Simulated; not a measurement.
Debugging cell relaxations under several functionals of Pt, space group P6_3/mmc (the Python package of the program (0.2.0)).

`lattice_pt.py`:
```python
"""Relaxed cell of Pt under several functionals."""

import dft as az
import numpy as np

def edges_and_angles(cell):
    cell = np.asarray(cell)
    a, b, c = np.linalg.norm(cell, axis=1)
    cosines = cell[1] @ cell[2] / (b * c), cell[0] @ cell[2] / (a * c), cell[0] @ cell[1] / (a * b)
    return (a, b, c, *np.degrees(np.arccos(cosines)))

system = (
    az.Lattice.of([2.76066562, 0.0, 0.0], [-1.38033281, 2.39080655, 0.0], [0.0, 0.0, 4.792134])
    .atom("Pt", [2 / 3, 1 / 3, 0.75])
    .atom("Pt", [1 / 3, 2 / 3, 0.25])
)

model = system.calculation()
model = model.basis(550)
model = model.kpoints(12, 12, 6, center="gamma")
model = model.occupations("fermi_dirac")
model = model.relax(cell=True, max_steps=30, force_tolerance=-0.01)

levels = [("pbesol", "none"), ("pbesol", "d3bj"), ("lda", "none")]
print("level            a       b       c    alpha   beta  gamma  V/atom  steps")
for name, dispersion in levels:
    seen = []
    run = model.functional(name, dispersion=dispersion).session().plan()
    done = run.execute(on_event=lambda e: seen.append(e) if e["event"] == "relax_step" else None)
    cell = done.lattice.cell_ang
    label = name if dispersion == "none" else f"{name}+{dispersion}"
    print("{:13s} {:7.4f} {:7.4f} {:7.4f} {:6.2f} {:6.2f} {:6.2f}".format(label, *edges_and_angles(cell)), f"{abs(np.linalg.det(cell)) / len(done.lattice.sites):7.3f} {len(seen):5d}")
```

```console
$ python lattice_pt.py
level            a       b       c    alpha   beta  gamma  V/atom  steps
Traceback (most recent call last):
  File "lattice_pt.py", line 28, in <module>
    run = model.functional(name, dispersion=dispersion).session().plan()
          ~~~~~~~~~~~~~~~~~~~~~~~~~~~~~~~~~~~~~~~~~~~~~~~~~~~~~^^
  ...
dft.RefusalError: invalid value for `relax.f_tol`: must be finite and > 0; got -0.01 eV/Å
$ echo $?
1
```
(Library frames cut from the traceback.)

Why does it end like this?

The fault: force tolerance negative. The change:

```diff
--- before
+++ after
@@ -21,3 +21,3 @@
 model = model.occupations("fermi_dirac")
-model = model.relax(cell=True, max_steps=30, force_tolerance=-0.01)
+model = model.relax(cell=True, max_steps=30)
```

After the fix:

Output of `python lattice_pt.py`:
```text
level            a       b       c    alpha   beta  gamma  V/atom  steps
pbesol         2.7309  2.7309  4.6933  90.00  90.00 120.00  15.156     7
pbesol+d3bj    2.7084  2.7084  4.6395  90.00  90.00 120.00  14.736     6
lda            2.7134  2.7134  4.6658  90.00  90.00 120.00  14.875     7
```

What to keep in mind:
- Forces vanish by symmetry, so the ions can't move, and the end may be a saddle.
- Dispersion corrections can be off by several per cent in the lattices of metals, and by several GPa in the pressure at a fixed cell.
- The mesh is modest for a metal, so energies can be off by several to tens of meV an atom and pressures by half a GPa or more; differences at equal mesh fare better.
- Spin-orbit coupling, which matters for elements this heavy, is left out.
- This isn't the structure that Pt takes at ambient conditions.
- It ran for 67 s on 1 thread of Arm Neoverse V1, with other jobs on the host, peak memory 0.45 GiB.
